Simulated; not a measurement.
FeSi2: a run of the program with trial settings.

```yaml
crystal:
  lattice:
    - [2.684, 0.0, 0.0]
    - [0.0, 2.684, 0.0]
    - [0.0, 0.0, 5.128]
  atoms:
    - { symbol: Fe, position: [0.0, 0.0, 0.0], spin: 0.14 }
    - { symbol: Si, position: [0.5, 0.5, 0.27] }
    - { symbol: Si, position: [0.5, 0.5, 0.73] }
basis:
  ecutwfc: 200
kpoints:
  mp_grid: { grid: [4, 4, 2] }
  band_path: { path: [[0, 0, 0], [0.5, 0, 0], [0.5, 0.5, 0.5]], npoints: 8 }
hamiltonian:
  xc: pbe
scf:
  occupations: { method: gaussian, width: 0.1 }
  lower_state_search: "off"
  eigensolver: { real_solve: false }
  max_iter: 93
output:
  forces: true
  stress: true
  eigenvalues: true
  populations: true
magnetization:
  spin_polarized: true
```

Command:

```bash
dft run input.yaml --threads 1 --pin off --max-ram 1331MiB --backend cpu --events-out ev --progress --plain --runs-dir out
```

From the log (HF is the Harris–Foulkes energy, dr2 the density residual in eV):

```text
Warning: basis.ecutwfc = 200 eV is below the records' recommended 420 eV, and the density's cutoff is lower with it unless basis.ecutrho_ratio is high enough to keep the records' density cutoff: compare with a run at a higher cutoff
Pseudopotential: Fe, paw, valence charge 16, recommended cutoff 420 eV (normal)
Pseudopotential: Si, paw, valence charge 4, recommended cutoff 420 eV (normal)
Crystal: 3 atoms, lattice volume = 36.941 Å³
Basis set: ecut = 200 eV, 239 PW (Γ), exchange–correlation on 30×30×48 points (8 copies of the dense FFT grid, shifted against one another)
Bands: 17, of which v1, the nominal top of the filled ones, is band 12 counted from 1 (11 counted from 0)
Symmetry: 16 space group operations
Space group: P4/mmm (ITA 123), of the structure as read, at distance tolerance 3.3e-5 Å
k-points: 12 of 32
Initial density: superposition of atomic densities
Starting moments: Σ|m| = 0.14 μB on 1 of 3 sites
SCF iter   1: HF=-5738.835955 eV  Δρ=5.46e-2 (↑5.46e-2 ↓5.39e-2) dr2=5.29e0  dr2_m=2.03e-3  M=0.100 μB ∫|m|=0.133 μB
SCF iter   2: HF=-5737.639100 eV  Δρ=4.08e-2 (↑4.08e-2 ↓4.06e-2) dr2=6.82e0  dr2_m=1.19e-3  M=0.107 μB ∫|m|=0.141 μB
SCF iter   3: HF=-5737.674937 eV  Δρ=1.01e-1 (↑1.01e-1 ↓9.49e-2) dr2=1.36e1  dr2_m=4.52e-3  M=0.067 μB ∫|m|=0.103 μB
SCF iter   4: HF=-5736.137707 eV  Δρ=1.94e-2 (↑1.94e-2 ↓1.21e-2) dr2=4.59e-1  dr2_m=9.54e-3  M=0.168 μB ∫|m|=0.197 μB
   ...
SCF iter  17: HF=-5736.139304 eV  Δρ=1.94e-5 (↑6.10e-6 ↓1.94e-5) dr2=1.45e-7  dr2_m=2.04e-8  M=0.550 μB ∫|m|=0.711 μB
SCF iter  18: F=-5736.139304 eV  HF=-5736.139304 eV  Δρ=4.26e-6 (↑3.87e-6 ↓4.26e-6) dr2=2.91e-9  dr2_m=3.07e-9  M=0.550 μB ∫|m|=0.712 μB
SCF iter  19: F=-5736.139304 eV  HF=-5736.139304 eV  Δρ=4.51e-6 (↑4.51e-6 ↓3.27e-6) dr2=2.14e-8  dr2_m=9.98e-10  M=0.550 μB ∫|m|=0.712 μB
SCF 1 converged in 19 iterations: F = -5736.139304 eV  dr2 = 2.14e-8
SCF converged after 19 iterations
Magnetization: 0.5502 μB (12.2751 up, 11.7249 down)
Absolute magnetization: 0.7120 μB (∫|ρ↑−ρ↓|, with the PAW one-centre terms)
Per-site moments (μB) at R_I (Å): [(0.6087, 0.9690), (-0.0130, 0.9690), (-0.0130, 0.9690)]
Free energy (F): -5736.139304 eV
E sigma→0 (E₀):  -5736.133352 eV
Entropy (-TS):   -0.011905 eV (-3.968 meV/atom)
Fermi energy:    14.046668 eV
--- Forces (eV/Å), atoms counted from 1 ---
  atom   1  Fe     0.00000000     0.00000000     0.00000000
  atom   2  Si    -0.00000000    -0.00000000     0.64206189
  atom   3  Si    -0.00000000     0.00000000    -0.64206189
--- Stress (GPa, compression-positive) ---
       13.412353       0.000000       0.000000
        0.000000      13.412353       0.000000
        0.000000       0.000000      11.660917
  P = ⅓ Tr σ = 12.8285 GPa (128.285 kbar)
```

Settings here are deliberately varied, not converged.

Of two timed runs behind this (PBE single point; inputs of 3 atoms), the shorter needed 6.2 s of wall time and the longer 14 s, on one thread (processor not recorded). The program was a development build.
